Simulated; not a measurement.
## MgBr2: the effect of functional

Crystal: MgBr2.

```
CELL_PARAMETERS angstrom
3.88472 0.00000 0.00000
-1.94236 3.36427 0.00000
0.00000 0.00000 6.38278
ATOMIC_POSITIONS crystal
Br 0.66667 0.33333 0.75000
Br 0.33333 0.66667 0.25000
Mg 0.00000 0.00000 0.00000
```

The cell isn't the ideal one: volume scaled by 1.06.

Alike in all runs:

* Program: an electronic-structure code
* Task: single point
* Potentials or basis: all-electron LAPW, scalar-relativistic
* Cutoff: 165 eV (chosen from the basis error)
* Basis error allowed: 0.002 eV/atom
* k mesh: 8 × 8 × 5
* Occupations: fermi-dirac, width 0.05 eV
* Spin: no spin polarisation

**Question.** One run gave: gap on the mesh 3.89 eV; pressure -2.8 GPa; largest force 0.65 eV/Å. Which functional did it use?
A. PBEsol
B. r2SCAN
C. LDA

**Answer.** A.

```csv
functional,gap on the mesh (eV),pressure (GPa),largest force (eV/Å)
LDA,3.70,-4.3,0.73
PBEsol,3.89,-2.8,0.65
r2SCAN,4.85,-2.4,0.69
```

Caveats: an odd mesh through Γ misses points on the zone boundary, where band edges often lie; the cell's inner coordinates are idealised or old, which leaves forces on the atoms; this functional lacks dispersion, which binds the layers, so the pressure and a relaxed spacing across them are unreliable (some runs).

Wall time of the runs with 3 atoms in the input: LDA single point, 7 s; PBEsol single point, 7.6 s; r2SCAN single point, 8.6 s. They ran on 2 threads of Arm Neoverse V1. Launch command: `dft run input.yaml --threads 2 --pin off --max-ram 6144MiB --backend cpu --events-out ev --progress --plain --runs-dir out`. This isn't a like-for-like benchmark. The hosts were shared, and the program was a development build.
